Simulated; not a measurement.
Crystal: CaGe2Pd2.

```
Pd Ge Ca
1.0
    -2.15458    2.15458    5.05605
     2.15458   -2.15458    5.05605
     2.15458    2.15458   -5.05605
Pd Ge Ca
2 2 1
Cartesian
  2.1546 0.0000 2.5280
  0.0000 2.1546 2.5280
  0.0000 0.0000 6.3078
  0.0000 0.0000 3.8043
  0.0000 0.0000 0.0000
```

The cell is a database's computed one.

Base run:

- Program: an electronic-structure code
- Functional: PBEsol
- Potentials or basis: built-in PAW
- Cutoff: 420 eV
- Density cutoff: 1680 eV
- k mesh: 9 × 9 × 9
- Occupations: fermi-dirac, width 0.05 eV
- Spin: spin-orbit coupling, no magnetisation

Its results: band gap on the k mesh none (metal or under the smearing width); pressure -2.1 GPa; largest force 0.142 eV/Å.

**Question.** The run is repeated on the same cell with these changes: functional from PBEsol to r2SCAN; cutoff from 420 eV to 500 eV; density cutoff from 1680 eV to 2000 eV; spin from spin-orbit coupling, no magnetisation to no spin polarisation; potential files from those of the base run to others of the same set. What comes out?

**Answer.** Band gap on the k mesh none (metal or under the smearing width); pressure -0.1 GPa; largest force 0.005 eV/Å.

Several settings changed at once, so the effect can't be laid on one alone.

Caveats: the PAW data sets come from PBE, with cores solved anew for the run's functional, which leaves a small shift of forces and pressure.

Not every run made on this cell is shown here.

Wall times with 5 atoms in the input: r2SCAN band structure, 31 s on 2 threads of Intel Xeon Platinum 8259CL (Skylake/Cascade Lake); PBEsol band structure with spin-orbit coupling, 4.7 min on one thread of Intel Xeon at 2.3 GHz. This isn't a like-for-like benchmark. The hosts were shared, and the program was a development build.
